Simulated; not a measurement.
## Ti: a scan of SCF settings

The cell (1 atom) is Ti as a measured crystal structure (space group Im-3m). Source: COD entry 9012924; it may be a high-temperature, high-pressure or metastable form.

```
Ti
1.0
    -1.64100    1.64100    1.64100
     1.64100   -1.64100    1.64100
     1.64100    1.64100   -1.64100
Ti
1
Direct
  0.00000 0.00000 0.00000
```

Atoms are numbered from 1 in the order listed.

The calculation used an electronic-structure code, DFT, PBE, PAW, plane waves, scalar-relativistic.

```
Plane-wave cutoff : 420 eV
k-point mesh      : 11×11×11 (Γ-centred)
Occupations       : Fermi–Dirac smearing, 0.05 eV
Valence electrons : 12
Spin              : off
```

The starting density is a sum of atomic densities corrected by a trained network, so it is already close to self-consistency.

Launched as:
```sh
dft run input.yaml --threads 2 --pin off --max-ram 5120MiB --backend cpu --events-out ev --progress --plain --runs-dir out
```

Machine: 2 threads of Arm Neoverse V2, on a shared host.

Each row changes the named settings. The search for lower states is off throughout, and rows that name a mixer don't switch to direct minimisation unless they say so. “A, then B” is a new run with the settings A changed by B. Counts include iterations that the program adds to test a close or to solve more bands, and some failed runs stop two short of their limit.

| settings | iteration limit | outcome | wall time (s) | result against the default run |
| --- | --- | --- | --- | --- |
| default SCF settings | default | converged in 6 iterations | 0.51 | reference |
| MSR1 mixing, preconditioner Resta | 60 | converged in 6 iterations | 0.4 | the same free energy, Resta's filter was dropped, as the levels read as a metal's, so the mixing went unfiltered |
| Broyden, β 0.5, preconditioner Resta | 60 | converged in 6 iterations | 0.4 | the same free energy, Resta's filter was dropped, as the levels read as a metal's, so the mixing went unfiltered |
| linear mixing, β 0.2, no preconditioner | 60 | converged in 17 iterations | 0.56 | the same free energy |
| Anderson, β 1.5, history 8 | 60 | input refused | 0.03 | invalid value for `scf.mixing.beta`: must be finite and in (0, 1]; got 1.5 |
| Anderson, β 1.5, history 8, then β lowered to 0.375 | 60 | converged in 6 iterations | 0.42 | the same free energy |
| Gaussian smearing, width 0.5 eV | 60 | converged in 6 iterations | 0.43 | free energy shifted by -139 meV/atom, zero-width estimate shifted by -9.1 meV/atom, so these numbers say nothing of the material, pressure -0.9 GPa against -2.5 |
| linear mixing, β 0.7, Kerker | 60 | converged in 7 iterations | 0.41 | the same free energy |
| cutoff 600 eV | default | converged in 6 iterations | 0.53 | free energy shifted by -1.1 meV/atom |
| linear mixing, β 0.1, no preconditioner | 60 | converged in 34 iterations | 0.82 | the same free energy |
| Broyden, β 0.7, preconditioner Kerker | 60 | converged in 5 iterations | 0.38 | the same free energy |
| Anderson, β 3.0, history 8 | 60 | input refused | 0.02 | invalid value for `scf.mixing.beta`: must be finite and in (0, 1]; got 3 |
| Anderson, β 3.0, history 8, then β lowered to 0.75 | 60 | converged in 5 iterations | 0.42 | the same free energy |

With the default settings (MSR1 mixing, preconditioner none) the run converges, with no gap on the k-mesh. At the default threshold and band count the same state takes 5 iterations at best (“Broyden, β 0.7, preconditioner Kerker”) and 34 at worst (“linear mixing, β 0.1, no preconditioner”). 2 of 13 runs gave no result.
